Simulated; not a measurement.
**Convergence notes, G0W0 on Ba2HN (R-3m)**

Ba2HN (from a published structure, hydrogen sites as listed), relaxed with r2SCAN; one-shot G0W0 without spin-orbit coupling. No spin polarisation; the structure comes from an open crystallographic database, the properties from the calculation.

Space group R-3m:H (No. 166). a = 4.008 Å, b = 4.008 Å, c = 20.719 Å, α = 90.00°, β = 90.00°, γ = 120.00°

| atom | site | symmetry | x | y | z |
| --- | --- | --- | --- | --- | --- |
| Ba | 6c | 3m | 0.0000 | 0.0000 | 0.2391 |
| H | 3a | -3m | 0.0000 | 0.0000 | 0.0000 |
| N | 3b | -3m | 0.3333 | 0.6667 | 0.1667 |

Gaps are read over the mesh points alone. G0W0 here is at a finite number of bands, screening cutoff and k mesh, not at the basis limit.
```json
{"start": "PBE", "potentials": "PAW", "frequency model": "contour deformation", "mesh": "4×4×4", "empty bands": "156", "screening cutoff (eV)": "80", "Kohn-Sham gap (eV)": "1.10", "G0W0 gap (eV)": "1.58", "rough cost": "90 core-seconds"}
{"start": "PBE", "potentials": "PAW", "frequency model": "contour deformation", "mesh": "4×4×4", "empty bands": "361", "screening cutoff (eV)": "140", "Kohn-Sham gap (eV)": "1.10", "G0W0 gap (eV)": "1.72", "rough cost": "6 core-minutes"}
{"start": "PBE", "potentials": "PAW", "frequency model": "contour deformation", "mesh": "4×4×4", "empty bands": "663", "screening cutoff (eV)": "210", "Kohn-Sham gap (eV)": "1.10", "G0W0 gap (eV)": "1.81", "rough cost": "23 core-minutes"}
{"start": "HSE06", "potentials": "PAW", "frequency model": "contour deformation", "mesh": "4×4×4", "empty bands": "361", "screening cutoff (eV)": "140", "Kohn-Sham gap (eV)": "1.98", "G0W0 gap (eV)": "2.16", "rough cost": "12 core-minutes"}
{"start": "LDA", "potentials": "PAW", "frequency model": "contour deformation", "mesh": "4×4×4", "empty bands": "361", "screening cutoff (eV)": "140", "Kohn-Sham gap (eV)": "0.98", "G0W0 gap (eV)": "1.75", "rough cost": "6 core-minutes"}
{"start": "r2SCAN", "potentials": "PAW", "frequency model": "contour deformation", "mesh": "4×4×4", "empty bands": "361", "screening cutoff (eV)": "140", "Kohn-Sham gap (eV)": "1.34", "G0W0 gap (eV)": "1.81", "rough cost": "7 core-minutes"}
{"start": "PBE", "potentials": "PAW", "frequency model": "Godby-Needs pole", "mesh": "4×4×4", "empty bands": "361", "screening cutoff (eV)": "140", "Kohn-Sham gap (eV)": "1.10", "G0W0 gap (eV)": "1.66", "rough cost": "9 core-minutes"}
{"start": "PBE", "potentials": "PAW", "frequency model": "contour deformation", "mesh": "6×6×6", "empty bands": "156", "screening cutoff (eV)": "80", "Kohn-Sham gap (eV)": "1.12", "G0W0 gap (eV)": "1.61", "rough cost": "15 core-minutes"}
{"start": "PBE", "potentials": "norm-conserving", "frequency model": "contour deformation", "mesh": "4×4×4", "empty bands": "361", "screening cutoff (eV)": "140", "Kohn-Sham gap (eV)": "1.10", "G0W0 gap (eV)": "1.73", "rough cost": "22 core-minutes"}
```

G0W0 moves the gap on the mesh from 1.10 eV (PBE) to 1.81 eV (k = (1/4, -1/2, -1/4) to F). Renormalisation factors Z lie between 0.67 and 0.77.

Raising bands and cutoff together moves the gap by +0.14 eV (80 to 140 eV), then +0.09 eV (140 to 210 eV); the last step is still large, so the basis limit isn't reached. Starting from HSE06 (1.98 eV against PBE's 1.10 eV) gives 2.16 eV, +0.44 eV from G0W0@PBE at the same screening cutoff. Starting from LDA (0.98 eV against PBE's 1.10 eV) gives 1.75 eV, +0.03 eV from G0W0@PBE at the same screening cutoff. Starting from r2SCAN (1.34 eV against PBE's 1.10 eV) gives 1.81 eV, +0.09 eV from G0W0@PBE at the same screening cutoff. The Godby-Needs plasmon pole differs from contour deformation by -0.06 eV. A 6×6×6 mesh in place of 4×4×4 changes the opening over PBE by +0.01 eV (the gap on the mesh by +0.03 eV, the PBE gap by +0.02 eV). Norm-conserving potentials (wave cutoff 1240 eV against 420 eV) shift the quasiparticle gap by +0.01 eV and the PBE gap by 0.00 eV. r2SCAN runs take a wave cutoff of 500 eV.

Coordinates of k points refer to the reciprocal vectors of the primitive cell of the runs.

Hardware for the timed runs behind this: 2 threads of Intel Xeon Platinum 8488C (Sapphire Rapids). The hosts were shared with other jobs. The program was a development build.
